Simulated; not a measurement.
## Na2ZnH8S2O12: do the settings matter for the field gradients?

Cell: a refined structure from the COD, ions relaxed with PBE at fixed cell.

Space group P2_1/c (No. 14); a = 5.5075, b = 8.2127, c = 11.0559 Å, β = 99.96°.

| site | Wyckoff | site symmetry | x | y | z |
| --- | --- | --- | --- | --- | --- |
| Na | 4e | 1 | 0.1212 | 0.0761 | 0.3633 |
| Zn | 2a | -1 | 0.0000 | 0.0000 | 0.0000 |
| H7 | 4e | 1 | 0.7661 | 0.9459 | 0.1821 |
| H11 | 4e | 1 | 0.7807 | 0.1382 | 0.1577 |
| H15 | 4e | 1 | 0.3300 | 0.8005 | 0.1366 |
| H19 | 4e | 1 | 0.2377 | 0.7227 | 0.0096 |
| S | 4e | 1 | 0.3850 | 0.2888 | 0.1381 |
| O27 | 4e | 1 | 0.3658 | 0.2764 | 0.2726 |
| O31 | 4e | 1 | 0.2210 | 0.4188 | 0.0792 |
| O35 | 4e | 1 | 0.3268 | 0.1285 | 0.0765 |
| O39 | 4e | 1 | 0.6508 | 0.3270 | 0.1315 |
| O43 | 4e | 1 | 0.8790 | 0.0357 | 0.1661 |
| O47 | 4e | 1 | 0.1769 | 0.7822 | 0.0763 |

One atom of each set is listed.

Reference run. The numbers come from a DFT calculation (PBE, plane waves and PAW, scalar-relativistic, 420 eV cutoff, Γ-centred 4×3×2 k-points, Fermi–Dirac smearing 0.02 eV).

(1) The input is changed as follows: `basis.ecutwfc`: not typed → 250 eV; `hamiltonian.xc`: pbe → r2scan. What happens to V_zz (10²¹ V/m²) and η?

Results:

(1) 

```
site  V_zz reference  η reference  V_zz changed  η changed
  Na           -0.63         0.39         -0.60       0.40
  Zn           -2.79         0.76         -2.75       0.77
  H7            2.88         0.10          2.51       0.11
 H15            3.24         0.11          2.89       0.13
 H19            3.28         0.12          2.91       0.13
   S           -1.04         0.66         -1.01       0.62
 O27           13.57         0.01         12.80       0.00
 O31           13.17         0.06         12.46       0.05
 O35           14.08         0.12         13.14       0.11
 O39           13.52         0.10         12.80       0.08
 O43          -10.73         0.88         -9.70       0.88
 O47          -12.25         0.72        -11.04       0.72
```

The largest change of V_zz is on O47, from -12.25 to -11.04. In per cent, |V_zz| changes by -4 on Na, -1 on Zn, -13 to -11 on H, -3 on S, -10 to -5 on O (all sites that start above 0.5). The table leaves out 1 of the 13 sites, with |V_zz| up to 3.00; their tensors move by 0.36 at most along any direction. The statements above cover all sites. At these positions, which the reference run relaxed to, the changed run has forces up to 0.7 eV/Å, so its atoms aren't at their own equilibrium. New warnings: cutoff below recommended. In the changed run the cutoff of 250 eV lies below the one recommended for these PAW files, so its values aren't converged ones.

On the reference run: The lattice is static: at room temperature water may turn and average the couplings of its hydrogen. The entry's hydrogen positions were far off; the other atoms hardly move on relaxation.

Run times: of two timed runs behind this (inputs of 50 atoms), the shorter took 90 s of wall time and the longer 11 min, on one thread of Arm Neoverse V2. Launch command: `dft run input.yaml --threads 1 --pin off --max-ram 3072MiB --backend cpu --events-out ev --progress --plain --runs-dir out`. The hosts were shared, and the program was a development build.
